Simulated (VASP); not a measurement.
# PbI2 (P-3m1) in VASP: electric field gradients with PBE0

Aim: the electric field gradients of PbI2 with PBE0.

Program: VASP 6.6.1. These are calculated values, not measurements. Logs are shortened: lines on timing, memory, paths and dates and some standing lists are left out, and cuts for length are marked.

**1. The cell of the first run**

It takes space group P-3m1 (No. 164, trigonal). Conventional cell: a = 4.555 Å, b = 4.555 Å, c = 6.977 Å, α = 90.00°, β = 90.00°, γ = 120.00°. Within 4.3 Å of Pb (site symmetry -3m) lie 6 I at 3.24 Å. Within 4.3 Å of I (site symmetry 3m) lie 3 Pb at 3.24 Å and 3 I at 4.14 Å.

**2. Electric field gradients, PBE0**

POSCAR

```
PbI2
1.0
    4.5550000000      0.0000000000      0.0000000000
   -2.2775000000      3.9447457142      0.0000000000
    0.0000000000      0.0000000000      6.9770000000
Pb I
1 2
Direct
    0.0000000000      0.0000000000      0.0000000000
    0.6666666667      0.3333333333      0.7289241356
    0.3333333333      0.6666666667      0.2710758644
```

INCAR.step1

```
PREC = Accurate
ENCUT = 400
ISMEAR = 0
SIGMA = 0.01
LREAL = F
LASPH = T
NELM = 120
ALGO = Normal
ISIF = 2
LWAVE = T
LCHARG = F
GGA = PE
EDIFF = 1E-5
NBANDS = 21
GGA_COMPAT = F
LUSENCCL = F
```

INCAR.step2

```
PREC = Accurate
ENCUT = 400
EDIFF = 1E-8
ISMEAR = 0
SIGMA = 0.01
LREAL = F
LASPH = T
NELM = 120
ALGO = Normal
ISIF = 2
LWAVE = F
LCHARG = F
GGA = PE
LHFCALC = T
AEXX = 0.25
PRECFOCK = Normal
LEFG = T
ISTART = 1
NBANDS = 21
GGA_COMPAT = F
LUSENCCL = F
```

KPOINTS

```
regular mesh
0
Gamma
  4 4 2
```

Potentials or basis: VASP PAW PBE potentials, release 64 (Pb_d, I).

Command:

```sh
> cat potpaw_PBE.64/Pb_d/POTCAR potpaw_PBE.64/I/POTCAR > POTCAR
> cp INCAR.step1 INCAR
> mpirun -np 1 vasp_std > vasp.out
> cp INCAR.step2 INCAR
> mpirun -np 1 vasp_std > vasp.out
```

OUTCAR:

```text
PREC = Accurate
   ENCUT = 400
   EDIFF = 1E-8
   ISMEAR = 0
   LREAL = F
   LASPH = T
   NELM = 120
   ISIF = 2
   GGA = PE
   LHFCALC = T
   AEXX = 0.25
   PRECFOCK = Normal
   ISTART = 1

 ion  position               nearest neighbor table
   1  0.000  0.000  0.000-   2 3.24   3 3.24   3 3.24   2 3.24   2 3.24   3 3.24
   2  0.667  0.333  0.729-   1 3.24   1 3.24   1 3.24
   3  0.333  0.667  0.271-   1 3.24   1 3.24   1 3.24

  LATTYP: Found a hexagonal cell.
 ALAT       =     4.5550000000
 C/A-ratio  =     1.5317233809

  Lattice vectors:

 A1 = (   4.5550000000,   0.0000000000,   0.0000000000)
 A2 = (  -2.2775000000,   3.9447457142,   0.0000000000)
 A3 = (   0.0000000000,   0.0000000000,   6.9770000000)

Analysis of symmetry for initial positions (statically):
=====================================================================
 Subroutine PRICEL returns:
 Original cell was already a primitive cell.

 Routine SETGRP: Setting up the symmetry group for a
 hexagonal supercell.

 Subroutine GETGRP returns: Found 12 space group operations
 (whereof 12 operations were pure point group operations)
 out of a pool of 24 trial point group operations.

The static configuration has the point symmetry D_3d.

Analysis of symmetry for dynamics (positions and initial velocities):
=====================================================================
 Subroutine PRICEL returns:
 Original cell was already a primitive cell.

 Routine SETGRP: Setting up the symmetry group for a
 hexagonal supercell.

 Subroutine GETGRP returns: Found 12 space group operations
 (whereof 12 operations were pure point group operations)
 out of a pool of 24 trial point group operations.

The dynamic configuration has the point symmetry D_3d.

 Subroutine INISYM returns: Found 12 space group operations
 (whereof 12 operations are pure point group operations),
 and found     1 'primitive' translations

----------------------------------------------------------------------------------------

                                     Primitive cell

  volume of cell :     125.3649

  direct lattice vectors                    reciprocal lattice vectors
     4.555000000  0.000000000  0.000000000     0.219538968  0.126750882 -0.000000000
    -2.277500000  3.944745714  0.000000000     0.000000000  0.253501765  0.000000000
     0.000000000  0.000000000  6.977000000     0.000000000 -0.000000000  0.143328078

  length of vectors
     4.555000000  4.555000000  6.977000000     0.253501765  0.253501765  0.143328078

  position of ions in fractional coordinates (direct lattice)
     0.000000000  0.000000000  0.000000000
     0.666666667  0.333333333  0.728924136
     0.333333333  0.666666667  0.271075864

  ion indices of the primitive-cell ions
   primitive index   ion index
                 1           1
                 2           2
                 3           3

----------------------------------------------------------------------------------------

 KPOINTS: regular mesh

Automatic generation of k-mesh.
 Grid dimensions read from file:
 generate k-points for:    4    4    2

 Generating k-lattice:

  Cartesian coordinates                     Fractional coordinates (reciprocal lattice)
     0.054884742  0.031687721 -0.000000000     0.250000000  0.000000000  0.000000000
     0.000000000  0.063375441  0.000000000     0.000000000  0.250000000  0.000000000
     0.000000000 -0.000000000  0.071664039     0.000000000  0.000000000  0.500000000

  Length of vectors
     0.063375441  0.063375441  0.071664039

  Shift w.r.t. Gamma in fractional coordinates (k-lattice)
     0.000000000  0.000000000  0.000000000

 Subroutine IBZKPT returns following result:
 ===========================================

 Found      8 irreducible k-points:

 Following reciprocal coordinates:
            Coordinates               Weight
  0.000000  0.000000  0.000000      1.000000
  0.250000  0.000000  0.000000      6.000000
  0.500000  0.000000  0.000000      3.000000
  0.250000  0.250000  0.000000      6.000000
  0.000000  0.000000  0.500000      1.000000
  0.250000  0.000000  0.500000      6.000000
  0.500000  0.000000  0.500000      3.000000
  0.250000  0.250000  0.500000      6.000000
   k-points           NKPTS =      8   k-points in BZ     NKDIM =     32   number of bands    NBANDS=     21
   number of dos      NEDOS =    301   number of ions     NIONS =      3
   total plane-waves  NPLWV =  43200
   dimension x,y,z NGX =    30 NGY =   30 NGZ =   48
   dimension x,y,z NGXF=    60 NGYF=   60 NGZF=   96
   ions per type =               1   2
   NGX,Y,Z   is equivalent  to a cutoff of  10.95, 10.95, 11.44 a.u.
   NGXF,Y,Z  is equivalent  to a cutoff of  21.90, 21.90, 22.87 a.u.
 SYSTEM =  unknown system
   PREC   = accura    normal or accurate (medium, high low for compatibility)
   ISTART =      1    job   : 0-new  1-cont  2-samecut
   ICHARG =      0    charge: 1-file 2-atom 10-const
   ISPIN  =      1    spin polarized calculation?
   LNONCOLLINEAR =      F non collinear calculations
   LSORBIT =      F    spin-orbit coupling
   LASPH  =      T    aspherical Exc in radial PAW
   ENCUT  =  400.0 eV  29.40 Ry    5.42 a.u.   7.43  7.43 11.38*2*pi/ulx,y,z
   NELM   =    120;   NELMIN=  2; NELMDL=  0     # of ELM steps
   EDIFF  = 0.1E-07   stopping-criterion for ELM
   LREAL  =      F    real-space projection
   EDIFFG = 0.1E-06   stopping-criterion for IOM
   NSW    =      0    number of steps for IOM
   IBRION =     -1    ionic relax: 0-MD 1-quasi-New 2-CG
   NFREE  =      0    steps in history (QN), initial steepest desc. (CG)
   ISIF   =      2    stress and relaxation
   ISYM   =      3    0-nonsym 1-usesym 2-fastsym
   POTIM  = 0.5000    time-step for ionic-motion
   TEBEG  =    0.0;   TEEND  =   0.0 temperature during run
   PSTRESS=    0.0 pullay stress
   NELECT =      28.0000    total number of electrons
   NUPDOWN=      -1.0000    fix difference up-down
   EMIN   =  10.00;   EMAX   =-10.00  energy-range for DOS
   EFERMI =   0.00;   METHOD = LEGACY
   ISMEAR =     0;   SIGMA  =   0.01  broadening in eV -4-tet -1-fermi 0-gaus
   EFERMI_NEDOS =   21; number of points for ismear=-14 and -15
   IALGO  =     38    algorithm
   IMIX   =      1    mixing-type and parameters
     AMIX     =   0.40;   BMIX     =  1.00
     AMIX_MAG =   1.60;   BMIX_MAG =  1.00
  volume/ion in A,a.u.               =      41.79       282.00
  Fermi-wavevector in a.u.,A,eV,Ry     =   0.993273  1.877015 13.423400  0.986592
  Thomas-Fermi vector in A             =   2.125144
   LORBIT       =      0    0 simple, 1 ext, 2 COOP (PROOUT), +10 PAW based schemes
   GGA     = PE    functional components
   LHFCALC =     T    Hartree Fock is set to
   PRECFOCK=normal    Normal, Fast or Accurate (Low or Medium for compatibility)
   ENCUT4O =  -1.0   cutoff for four orbital integrals eV
   NKREDX  =     1    reduce k-point grid by
   NKREDY  =     1    reduce k-point grid by
   NKREDZ  =     1    reduce k-point grid by
   AEXX    =    0.2500 exact exchange contribution
   HFSCREEN=    0.0000 screening length (either q_TF or 0.3 A-1)
   HFSCREENC=   0.0000 screening length for correlation (either q_TF or 0.3 A-1)
   ENCUTFOCK=  -1.0 apply spherical cutoff to Coloumb kernel
   IVDW    =     0    specifies the selected vdW correction
   LEPSILON=     F    determine dielectric tensor
   LRPA    =     F    only Hartree local field effects (RPA)
 non-spin polarized calculation
 Gauss-broadening in eV      SIGMA  =   0.01
  energy-cutoff  :      400.00
  volume of cell :      125.36
 maximum number of plane-waves:      2287
 NGX is ok and might be reduce to    30
  NGX = 24; NGY = 24; NGZ = 36

 number of electron      27.9999987 magnetization

 Free energy of the ion-electron system (eV)
  ---------------------------------------------------
  ext. energy  EPLUGINS =         0.00000000
  ---------------------------------------------------
  free energy    TOTEN  =       -11.51075963 eV

  energy without entropy =      -11.51075963  energy(sigma->0) =      -11.51075963

 E-fermi :   1.9585     XC(G=0):  -6.4567

 val. band max:        1.8891795954   @ k =   0.0000   0.0000   0.5000
 cond. band min:       5.4471053411   @ k =   0.0000   0.0000   0.5000
 fundamental gap:      3.5579257457
 Fermi energy:         1.9585395789

 k-point     1 :       0.0000    0.0000    0.0000
  band No.  band energies     occupation
      1     -16.0565      2.00000
      2     -16.0565      2.00000
      3     -16.0321      2.00000
      4     -16.0260      2.00000
      5     -16.0260      2.00000
      6     -11.5835      2.00000
[... 13 lines left out ...]
     20      11.2163      0.00000
     21      11.3567      0.00000

 k-point     2 :       0.2500    0.0000    0.0000
  band No.  band energies     occupation
      1     -16.0768      2.00000
      2     -16.0517      2.00000
      3     -16.0310      2.00000
      4     -16.0242      2.00000
      5     -16.0217      2.00000
      6     -11.2922      2.00000
[... 13 lines left out ...]
     20      11.3550      0.00000
     21      11.7195      0.00000

 k-point     3 :       0.5000    0.0000    0.0000
  band No.  band energies     occupation
      1     -16.0978      2.00000
      2     -16.0500      2.00000
      3     -16.0343      2.00000
      4     -16.0171      2.00000
      5     -16.0144      2.00000
      6     -10.8628      2.00000
[... 13 lines left out ...]
     20      12.6660      0.00000
     21      13.2822      0.00000

 k-point     4 :       0.2500    0.2500    0.0000
  band No.  band energies     occupation
      1     -16.0851      2.00000
      2     -16.0617      2.00000
      3     -16.0276      2.00000
      4     -16.0234      2.00000
      5     -16.0161      2.00000
      6     -10.8873      2.00000
[... 13 lines left out ...]
     20      11.6235      0.00000
     21      13.0582      0.00000

 k-point     5 :       0.0000    0.0000    0.5000
  band No.  band energies     occupation
      1     -16.0565      2.00000
      2     -16.0565      2.00000
      3     -16.0320      2.00000
      4     -16.0260      2.00000
      5     -16.0260      2.00000
      6     -11.3622      2.00000
[... 13 lines left out ...]
     20      10.7030      0.00000
     21      11.5644      0.00000

 k-point     6 :       0.2500    0.0000    0.5000
  band No.  band energies     occupation
      1     -16.0770      2.00000
      2     -16.0517      2.00000
      3     -16.0310      2.00000
      4     -16.0242      2.00000
      5     -16.0217      2.00000
      6     -11.1043      2.00000
[... 13 lines left out ...]
     20      11.1148      0.00000
     21      11.7335      0.00000

 k-point     7 :       0.5000    0.0000    0.5000
  band No.  band energies     occupation
      1     -16.0982      2.00000
      2     -16.0499      2.00000
      3     -16.0343      2.00000
      4     -16.0170      2.00000
      5     -16.0144      2.00000
      6     -10.7679      2.00000
[... 13 lines left out ...]
     20      11.7085      0.00000
     21      12.4850      0.00000

 k-point     8 :       0.2500    0.2500    0.5000
  band No.  band energies     occupation
      1     -16.0854      2.00000
      2     -16.0617      2.00000
      3     -16.0276      2.00000
      4     -16.0233      2.00000
      5     -16.0161      2.00000
      6     -10.7865      2.00000
[... 13 lines left out ...]
     20      10.9446      0.00000
     21      11.2506      0.00000

------------------------ aborting loop because EDIFF is reached ----------------------------------------

  FORCE on cell =-STRESS in cart. coord.  units (eV):
  Direction    XX          YY          ZZ          XY          YZ          ZX
  --------------------------------------------------------------------------------------
  -------------------------------------------------------------------------------------
  Total        0.5141718      0.5141718      0.4138615     -0.0000000      0.0000000      0.0000000
  in kB        6.5711708      6.5711708      5.2891944     -0.0000000      0.0000000      0.0000000
  external PRESSURE =       6.1438453 kB  Pullay stress =       0.0000000 kB

 VOLUME and BASIS-vectors are now :
 -----------------------------------------------------------------------------
  energy-cutoff  :      400.00
  volume of cell :      125.36
      direct lattice vectors                 reciprocal lattice vectors
     4.555000000  0.000000000  0.000000000     0.219538968  0.126750882 -0.000000000
    -2.277500000  3.944745714  0.000000000     0.000000000  0.253501765  0.000000000
     0.000000000  0.000000000  6.977000000     0.000000000 -0.000000000  0.143328078

 POSITION                                       TOTAL-FORCE (eV/Angst)
 -----------------------------------------------------------------------------------
      0.00000      0.00000      0.00000        -0.000000      0.000000      0.000000
      2.27750      1.31492      5.08570         0.000000     -0.000000      0.126673
     -0.00000      2.62983      1.89130        -0.000000      0.000000     -0.126673
 -----------------------------------------------------------------------------------
    total drift:                               -0.000000     -0.000000      0.000001

  FREE ENERGIE OF THE ION-ELECTRON SYSTEM (eV)
  ---------------------------------------------------
  free  energy   TOTEN  =       -11.5107596296 eV

  energy  without entropy=      -11.5107596296  energy(sigma->0) =      -11.51075963

 Electric field gradients (V/A^2)
---------------------------------------------------------------------
 ion       V_xx      V_yy      V_zz      V_xy      V_xz      V_yz
---------------------------------------------------------------------
   1      -8.053    -8.051    16.104     0.001    -0.000     0.000
   2     -12.560   -12.561    25.121    -0.001    -0.000     0.000
   3     -12.560   -12.561    25.121    -0.001    -0.000     0.000
---------------------------------------------------------------------

 Electric field gradients after diagonalization (V/A^2)
 (convention: |V_zz| > |V_xx| > |V_yy|)
----------------------------------------------------------------------
 ion       V_xx      V_yy      V_zz     asymmetry (V_yy - V_xx)/ V_zz
----------------------------------------------------------------------
   1      -8.054    -8.051    16.104       0.000
   2     -12.561   -12.560    25.121       0.000
   3     -12.561   -12.560    25.121       0.000
----------------------------------------------------------------------

           NMR quadrupolar parameters

 Cq : quadrupolar parameter    Cq=e*Q*V_zz/h
 eta: asymmetry parameters     (V_yy - V_xx)/ V_zz
 Q  : nuclear electric quadrupole moment in mb (millibarn)
----------------------------------------------------------------------
 ion       Cq(MHz)       eta       Q (mb)
----------------------------------------------------------------------
   1       0.039       0.000       1.000
   2       0.061       0.000       1.000
   3       0.061       0.000       1.000
----------------------------------------------------------------------
```

Run time: 12 min. Hardware: 1 × NVIDIA H100 80GB with 1 thread of AMD EPYC 7R13 (Zen 3), shared host; peak memory 1.2 GiB.

Results:

* Free energy: -11.5108 eV
* Pressure: 0.6 GPa
* Largest force: 0.127 eV/Å
* Band gap on the k mesh: 3.56 eV
* Largest electric field gradient by atom: Pb +16.1; I +25.1 V/Å²

Forces on the atoms (eV/Å):
```
Pb   0.000  0.000  0.000
I    0.000  0.000  0.127
I    0.000  0.000 -0.127
```

Electric field gradients, principal values (V/Å²):
| atom | least | middle | greatest (by size) |
| --- | --- | --- | --- |
| 1 Pb | -8.051 | -8.054 | 16.104 |
| 2 I | -12.560 | -12.561 | 25.121 |
| 3 I | -12.560 | -12.561 | 25.121 |

Caveat: the k points lie up to 0.45 Å⁻¹ apart; without QUAD_EFG the Cq values of the log hold for a quadrupole moment of 1 mb, not for the nuclei; the PAW data sets were made with another functional, which shifts forces and pressure a little; spin-orbit coupling is left out, which moves the levels of the heavy elements; this functional lacks dispersion, which binds layers or chains, so the pressure and a relaxed spacing across them are unreliable. A k mesh can miss the band edges.
